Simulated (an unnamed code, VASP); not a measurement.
Given: the input of a run of VASP 6.6.1 on GaAs.

INCAR

```
  PREC = Accurate
  ENCUT = 520
  EDIFF = 1E-6
  ISMEAR = 0
  SIGMA = 0.025
  LREAL = False
  LASPH = True
  NELM = 60
  ALGO = Normal
  ISIF = 2
  LWAVE = False
  LCHARG = True
  GGA = PE
  LELF = True
  LVHAR = True
```

File KPOINTS:

```
regular mesh
0
Gamma
  8 8 4
```

File POSCAR:

```
GaAs
1.0
    3.9935904432      0.0000000000      0.0000000000
   -1.9967952216      3.4585507761      0.0000000000
    0.0000000000      0.0000000000      6.5861091900
As Ga
2 2
Direct
    0.6666666667      0.3333333333      0.8740159000
    0.3333333333      0.6666666667      0.3740159000
    0.6666666667      0.3333333333      0.4999841000
    0.3333333333      0.6666666667      0.9999841000
```

Potentials or basis: VASP PAW PBE potentials, release 64 (As, Ga_d).

Launch:

```console
$ cat potpaw_PBE.64/As/POTCAR potpaw_PBE.64/Ga_d/POTCAR > POTCAR
$ mpirun -np 1 vasp_std > vasp.out
```

Q: Set up the same calculation for the unnamed code. Potentials there: unnamed-code PAW.

A: As run (the cutoff follows the program's own potentials):

Contents of input.yaml:

```yaml
crystal:
  lattice:
    - [3.9935904432, 0.0, 0.0]
    - [-1.9967952216, 3.4585507761, 0.0]
    - [0.0, 0.0, 6.58610919]
  atoms:
    - { symbol: As, position: [0.6666666667, 0.3333333333, 0.8740159] }
    - { symbol: As, position: [0.3333333333, 0.6666666667, 0.3740159] }
    - { symbol: Ga, position: [0.6666666667, 0.3333333333, 0.4999841] }
    - { symbol: Ga, position: [0.3333333333, 0.6666666667, 0.9999841] }
hamiltonian:
  xc: pbe
  pseudopotentials: { kind: paw }
kpoints:
  mp_grid: { grid: [8, 8, 4] }
scf:
  occupations: { method: gaussian, width: 0.025 }
output:
  forces: true
  stress: true
  eigenvalues: true
```

Potentials or basis: unnamed-code PAW.

Run with:

```console
$ dft run input.yaml --threads 2 --pin off --max-ram 5632MiB --backend cpu --events-out ev --progress --plain --runs-dir out
```

Both were run:

|  | VASP | unnamed code | unnamed code less VASP |
| --- | --- | --- | --- |
| gap on the k mesh at the Fermi level (eV) | 0.47 | 0.47 | -0.004 |
| least direct gap on the mesh (eV) | 0.47 | 0.47 | -0.004 |
| pressure (GPa) | 2.9 | 2.7 | -0.16 |
| largest component of the traceless stress (GPa) | 0.07 | 0.08 | +0.007 |
| rms of the force components (eV/Å) | 0.009 | 0.008 | -0.0005 |

Atom by atom the forces differ by 0.000 eV/Å (rms over components). The two sets of potentials don't hold the same shells in valence.

A k mesh can miss the band edges. PBE gaps usually lie below the measured ones, often by a third to a half.

Cost of the runs:

- unnamed code: 6.8 s of wall time on 2 threads of an Intel Xeon at 2.5 GHz (Skylake/Cascade Lake), started by `dft run input.yaml --threads 2 --pin off --max-ram 5632MiB --backend cpu --events-out ev --progress --plain --runs-dir out`.

Each run was timed once on a host shared with other jobs, which can slow it. A time includes anything else that the run computed. The unnamed code was a development build.
